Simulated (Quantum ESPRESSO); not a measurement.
# AgCl (Fm-3m): a volume series of phonon spectra, part 4 of 8

Wanted: mode Grüneisen parameters of AgCl and a free-energy fit over volumes.

Measurements to reproduce:
- volume expansion coefficient 98.7 1e-6/K near room temperature (given in “Descriptors for thermal expansion in solids”, 2017, arXiv:1701.03966)
- heat capacity C_P per formula unit 53 J/mol/K near room temperature (given in “High-Throughput Prediction of Finite-Temperature Properties using the Quasi-Harmonic Approximation”, 2016, arXiv:1603.06924)

Quantum ESPRESSO 7.5; DFT LDA, scalar-relativistic, plane waves, GBRV ultrasoft pseudopotentials.

So far. Step 3 (Finding the static equilibrium): After the last step pw.x solved the final cell once more on a basis chosen for it, which moves the energy without moving the atoms. Step 4 (Ground state at this cell): On a basis chosen for the relaxed cell the pressure is -0.008 GPa, small enough for phonons.

The database entry behind the starting cell differs from later determinations by our own check (an axis about 1.4 % short against later determinations), so it need not match the best structure at ambient conditions.

**5. Born charges and dielectric tensor**

In a polar crystal the Born charges and ε∞ give the long-range dipole term that a finite supercell misses. They are those of this k-mesh and were not tested on a denser one; where the gap is small they converge slowly, and the LO modes with them.

ph.in reads:

```
phonons
&inputph
   prefix = 'x'
   outdir = './tmp'
   fildyn = 'x.dyn'
   tr2_ph = 1.0d-18
   epsil = .true.
/
0.000000000 0.000000000 0.000000000
```

scf.in reads:

```
&control
   calculation = 'scf'
   prefix = 'x'
   outdir = './tmp'
   pseudo_dir = './pseudo'
   tprnfor = .true.
   tstress = .true.
/
&system
   ibrav = 0
   nat = 2
   ntyp = 2
   ecutwfc = 40.0
   ecutrho = 240.0
   occupations = 'fixed'
   nbnd = 15
/
&electrons
   conv_thr = 1.0d-12
   mixing_beta = 0.7
   electron_maxstep = 100
/
ATOMIC_SPECIES
 Ag    107.8682  Ag.upf
 Cl     35.4500  Cl.upf
CELL_PARAMETERS angstrom
     0.000000000    2.668235679    2.668235679
     2.668235679    0.000000000    2.668235679
     2.668235679    2.668235679    0.000000000
ATOMIC_POSITIONS crystal
 Ag     0.000000000   0.000000000   0.000000000
 Cl     0.500000000   0.500000000   0.500000000
K_POINTS automatic
 8 8 8 0 0 0
```

Launch:

```bash
OMP_NUM_THREADS=1 mpirun -n 8 ph.x -nk 8 -in ph.in > ph.out
```

What it wrote:

```text
[banner, memory and clock lines left out]
Program PHONON v.7.5

     ./tmp/x.save/

     IMPORTANT: XC functional enforced from input :
     Exchange-correlation= PZ
                           (   1   1   0   0   0   0   0)
     Any further DFT definition will be discarded
     Please, verify this is what you really want

     G-vector sticks info

     negative rho (up, down):  1.426E-02 0.000E+00
     Reading collected, re-writing distributed wavefunctions in ./tmp/

     Number and degeneracy of irreps per q-point
       N         xq(1)         xq(2)         xq(3)   N irreps
       1   0.000000000   0.000000000   0.000000000       2
        3   3

     Calculation of q =    0.0000000   0.0000000   0.0000000

     phonons

     bravais-lattice index     =            0
     lattice parameter (alat)  =       7.1308  a.u.
     unit-cell volume          =     256.3889 (a.u.)^3
     number of atoms/cell      =            2
     number of atomic types    =            2
     kinetic-energy cut-off    =      40.0000  Ry
     charge density cut-off    =     240.0000  Ry
     convergence threshold     =      1.0E-18
     beta                      =       0.7000
     number of iterations used =            4
     Exchange-correlation= PZ
                           (   1   1   0   0   0   0   0)

     celldm(1)=    7.13080  celldm(2)=    0.00000  celldm(3)=    0.00000
     celldm(4)=    0.00000  celldm(5)=    0.00000  celldm(6)=    0.00000

     crystal axes: (cart. coord. in units of alat)
               a(1) = (  0.0000  0.7071  0.7071 )
               a(2) = (  0.7071  0.0000  0.7071 )
               a(3) = (  0.7071  0.7071  0.0000 )

     reciprocal axes: (cart. coord. in units 2 pi/alat)
               b(1) = ( -0.7071  0.7071  0.7071 )
               b(2) = (  0.7071 -0.7071  0.7071 )
               b(3) = (  0.7071  0.7071 -0.7071 )

     Atoms inside the unit cell:

     Cartesian axes

     site n.  atom      mass           positions (alat units)
        1  Ag    107.8682   tau(    1) = (    0.00000    0.00000    0.00000  )
        2  Cl     35.4500   tau(    2) = (    0.70711    0.70711    0.70711  )

     Computing dynamical matrix for
                    q = (   0.0000000   0.0000000   0.0000000 )

     49 Sym.Ops. (with q -> -q+G )

     G cutoff =  309.1204  (  16145 G-vectors)     FFT grid: ( 36, 36, 36)
     G cutoff =  206.0802  (   8801 G-vectors)  smooth grid: ( 30, 30, 30)
     number of k points=    29
                       cart. coord. in units 2pi/alat
        k(    1) = (   0.0000000   0.0000000   0.0000000), wk =   0.0039062
        k(    2) = (   0.0883883   0.0883883  -0.0883883), wk =   0.0312500
        k(    3) = (   0.1767767   0.1767767  -0.1767767), wk =   0.0312500
        k(    4) = (   0.2651650   0.2651650  -0.2651650), wk =   0.0312500
        k(    5) = (  -0.3535534  -0.3535534   0.3535534), wk =   0.0156250
        k(    6) = (   0.1767767   0.0000000   0.0000000), wk =   0.0234375
        k(    7) = (   0.2651650   0.0883883  -0.0883883), wk =   0.0937500
        k(    8) = (   0.3535534   0.1767767  -0.1767767), wk =   0.0937500
        k(    9) = (  -0.2651650  -0.4419417   0.4419417), wk =   0.0937500
        k(   10) = (  -0.1767767  -0.3535534   0.3535534), wk =   0.0937500
        k(   11) = (  -0.0883883  -0.2651650   0.2651650), wk =   0.0937500
        k(   12) = (   0.0000000  -0.1767767   0.1767767), wk =   0.0468750
        k(   13) = (   0.3535534   0.0000000   0.0000000), wk =   0.0234375
        k(   14) = (   0.4419417   0.0883883  -0.0883883), wk =   0.0937500
        k(   15) = (  -0.1767767  -0.5303301   0.5303301), wk =   0.0937500
        k(   16) = (  -0.0883883  -0.4419417   0.4419417), wk =   0.0937500
[...]
k(   22) = (   0.3535534   0.1767767   0.0000000), wk =   0.0937500
        k(   23) = (  -0.2651650  -0.4419417   0.6187184), wk =   0.1875000
        k(   24) = (  -0.1767767  -0.3535534   0.5303301), wk =   0.0937500
        k(   25) = (  -0.1767767  -0.5303301   0.7071068), wk =   0.0937500
        k(   26) = (  -0.0883883  -0.4419417   0.6187184), wk =   0.1875000
        k(   27) = (   0.0000000  -0.3535534   0.5303301), wk =   0.0937500
        k(   28) = (  -0.7071068   0.1767767  -0.0000000), wk =   0.0468750
        k(   29) = (  -0.7071068   0.3535534   0.0000000), wk =   0.0234375

     PseudoPot. # 1 for Ag read from file:
     ./pseudo/Ag.upf
     Pseudo is Ultrasoft + core correction, Zval = 19.0
     Using radial grid of  887 points,  6 beta functions with:
                l(1) =   0
                l(2) =   0
                l(3) =   1
                l(4) =   1
                l(5) =   2
                l(6) =   2
     Q(r) pseudized with  6 coefficients,  rinner =    1.300   1.300   1.300
                                                       1.300   1.300

     PseudoPot. # 2 for Cl read from file:
     ./pseudo/Cl.upf
     Pseudo is Ultrasoft + core correction, Zval =  7.0
     Using radial grid of  909 points,  6 beta functions with:
                l(1) =   0
                l(2) =   0
                l(3) =   1
                l(4) =   1
                l(5) =   2
                l(6) =   2
     Q(r) pseudized with  8 coefficients,  rinner =    1.300   1.300   1.300
                                                       1.300   1.300

     Mode symmetry, O_h (m-3m)  point group:

     Electric field:
     Dielectric constant
     Born effective charges as d Force / d E

     Atomic displacements:
     There are    2 irreducible representations

     Representation     1      3 modes -  To be done

     Representation     2      3 modes -  To be done

     Alpha used in Ewald sum =   2.3000

     negative rho (up, down):  1.426E-02 0.000E+00

     Electric Fields Calculation

      thresh= 1.000E-02 alpha_mix =  0.700 |ddv_scf|^2 =  1.264E-07

      thresh= 3.555E-05 alpha_mix =  0.700 |ddv_scf|^2 =  1.081E-08

      thresh= 1.040E-05 alpha_mix =  0.700 |ddv_scf|^2 =  2.575E-10

      thresh= 1.605E-06 alpha_mix =  0.700 |ddv_scf|^2 =  6.399E-12

      thresh= 2.530E-07 alpha_mix =  0.700 |ddv_scf|^2 =  8.070E-14

      thresh= 2.841E-08 alpha_mix =  0.700 |ddv_scf|^2 =  1.797E-15

      thresh= 4.239E-09 alpha_mix =  0.700 |ddv_scf|^2 =  4.408E-18

      thresh= 2.100E-10 alpha_mix =  0.700 |ddv_scf|^2 =  7.732E-20

     End of electric fields calculation

          Dielectric constant in cartesian axis

          (       5.909121683      -0.000000000      -0.000000000 )
          (      -0.000000000       5.909121683      -0.000000000 )
          (      -0.000000000      -0.000000000       5.909121683 )

          Effective charges (d Force / dE) in cartesian axis without acoustic sum rule applied (asr)

           atom    1  Ag    Mean Z*:        1.40743
      Ex  (        1.40743        0.00000        0.00000 )
      Ey  (        0.00000        1.40743       -0.00000 )
      Ez  (        0.00000       -0.00000        1.40743 )
           atom    2  Cl    Mean Z*:       -1.41212
      Ex  (       -1.41212        0.00000       -0.00000 )
      Ey  (       -0.00000       -1.41212       -0.00000 )
      Ez  (       -0.00000       -0.00000       -1.41212 )

          Effective charges Sum: Mean:       -0.00470
             -0.00470       -0.00000        0.00000
              0.00000       -0.00470       -0.00000
              0.00000       -0.00000       -0.00470

          Effective charges (d Force / dE) in cartesian axis with asr applied:
           atom    1  Ag    Mean Z*:        1.40978
      E*x (        1.40978       -0.00000        0.00000 )
      E*y (        0.00000        1.40978        0.00000 )
      E*z (        0.00000        0.00000        1.40978 )
           atom    2  Cl    Mean Z*:       -1.40978
      E*x (       -1.40978        0.00000       -0.00000 )
      E*y (       -0.00000       -1.40978       -0.00000 )
      E*z (       -0.00000       -0.00000       -1.40978 )

     Representation #   1 modes #   1   2   3

     Self-consistent Calculation

      thresh= 1.000E-02 alpha_mix =  0.700 |ddv_scf|^2 =  4.672E-07

      thresh= 6.835E-05 alpha_mix =  0.700 |ddv_scf|^2 =  6.387E-08

      thresh= 2.527E-05 alpha_mix =  0.700 |ddv_scf|^2 =  4.970E-10

      thresh= 2.229E-06 alpha_mix =  0.700 |ddv_scf|^2 =  2.514E-12

      thresh= 1.585E-07 alpha_mix =  0.700 |ddv_scf|^2 =  1.849E-13

      thresh= 4.300E-08 alpha_mix =  0.700 |ddv_scf|^2 =  1.389E-16

      thresh= 1.178E-09 alpha_mix =  0.700 |ddv_scf|^2 =  6.419E-18

      thresh= 2.534E-10 alpha_mix =  0.700 |ddv_scf|^2 =  2.076E-20

     End of self-consistent calculation

     Convergence has been achieved

     Representation #   2 modes #   4   5   6

     Self-consistent Calculation

      thresh= 1.000E-02 alpha_mix =  0.700 |ddv_scf|^2 =  1.020E-05

      thresh= 3.193E-04 alpha_mix =  0.700 |ddv_scf|^2 =  7.498E-07

      thresh= 8.659E-05 alpha_mix =  0.700 |ddv_scf|^2 =  7.299E-09

      thresh= 8.543E-06 alpha_mix =  0.700 |ddv_scf|^2 =  9.316E-11

      thresh= 9.652E-07 alpha_mix =  0.700 |ddv_scf|^2 =  5.918E-13

      thresh= 7.693E-08 alpha_mix =  0.700 |ddv_scf|^2 =  2.031E-15

      thresh= 4.506E-09 alpha_mix =  0.700 |ddv_scf|^2 =  7.522E-17

      thresh= 8.673E-10 alpha_mix =  0.700 |ddv_scf|^2 =  1.021E-19

     End of self-consistent calculation

     Convergence has been achieved

     Number of q in the star =    1
     List of q in the star:
          1   0.000000000   0.000000000   0.000000000

          Dielectric constant in cartesian axis

          (       5.909121683      -0.000000000      -0.000000000 )
          (      -0.000000000       5.909121683      -0.000000000 )
          (      -0.000000000      -0.000000000       5.909121683 )

          Effective charges (d Force / dE) in cartesian axis without acoustic sum rule applied (asr)

           atom    1  Ag    Mean Z*:        1.40743
      Ex  (        1.40743        0.00000        0.00000 )
      Ey  (        0.00000        1.40743       -0.00000 )
      Ez  (        0.00000       -0.00000        1.40743 )
           atom    2  Cl    Mean Z*:       -1.41212
      Ex  (       -1.41212        0.00000       -0.00000 )
      Ey  (       -0.00000       -1.41212       -0.00000 )
      Ez  (       -0.00000       -0.00000       -1.41212 )

          Effective charges Sum: Mean:       -0.00470
             -0.00470       -0.00000        0.00000
              0.00000       -0.00470       -0.00000
              0.00000       -0.00000       -0.00470

          Effective charges (d Force / dE) in cartesian axis with asr applied:
           atom    1  Ag    Mean Z*:        1.40978
      E*x (        1.40978       -0.00000        0.00000 )
      E*y (        0.00000        1.40978        0.00000 )
      E*z (        0.00000        0.00000        1.40978 )
           atom    2  Cl    Mean Z*:       -1.40978
      E*x (       -1.40978        0.00000       -0.00000 )
      E*y (       -0.00000       -1.40978       -0.00000 )
      E*z (       -0.00000       -0.00000       -1.40978 )

     Diagonalizing the dynamical matrix

     q = (    0.000000000   0.000000000   0.000000000 )

 **************************************************************************
     freq (    1) =      -0.254627 [THz] =      -8.493453 [cm-1]
     freq (    2) =      -0.254627 [THz] =      -8.493453 [cm-1]
     freq (    3) =      -0.254627 [THz] =      -8.493453 [cm-1]
     freq (    4) =       4.088300 [THz] =     136.371023 [cm-1]
     freq (    5) =       4.088300 [THz] =     136.371023 [cm-1]
     freq (    6) =       4.088300 [THz] =     136.371023 [cm-1]
 **************************************************************************

     Mode symmetry, O_h (m-3m)  point group:

     freq (   1-   3) =         -8.5  [cm-1]   --> T_1u G_15  G_4- I
     freq (   4-   6) =        136.4  [cm-1]   --> T_1u G_15  G_4- I
```

Run time: 51 s. Hardware: 8 MPI ranks of Arm Neoverse V2, shared host.

Numbers from this step:

| Item | Value |
| --- | --- |
| Γ frequencies | -8.49, -8.49, -8.49, 136.4, 136.4, 136.4 cm⁻¹ (negative: imaginary) |
| Γ symmetry | T_1u G_15 G_4- I, T_1u G_15 G_4- I, T_1u G_15 G_4- I, T_1u G_15 G_4- I, T_1u G_15 G_4- I, T_1u G_15 G_4- I |

ε∞:

```
5.91 0.00 0.00
0.00 5.91 0.00
0.00 0.00 5.91
```

Born charge (rows field, columns displacement), before the sum rule (e), principal values of the symmetric part by kind of site:

```
atom  atoms with these values    low  middle   high   mean
 Ag1                        1   1.41    1.41   1.41   1.41
 Cl2                        1  -1.41   -1.41  -1.41  -1.41
```

In full for Cl2:

```
-1.41  0.00  0.00
 0.00 -1.41  0.00
 0.00  0.00 -1.41
```

The Born charges sum to zero within 0.0047 e; the rest is removed before use. Acoustic frequencies in this log differ from zero by the error of the sum rule, which ph.x does not impose.

[end of part 4 of 8]

[Logs are printed without paths, hosts, clocks, repeated set-up lines and the standing remarks that a program may print on its own settings, such as how far it seeks lower states.]

[Hosts, paths, dates, database ids (printed as entryN), source tags and the programs' standing remarks are cut or masked in the printed files.]

[A step with changed settings may run another functional than the one named; its input shows which.]

[Of the runs on displaced cells, only some may be shown.]
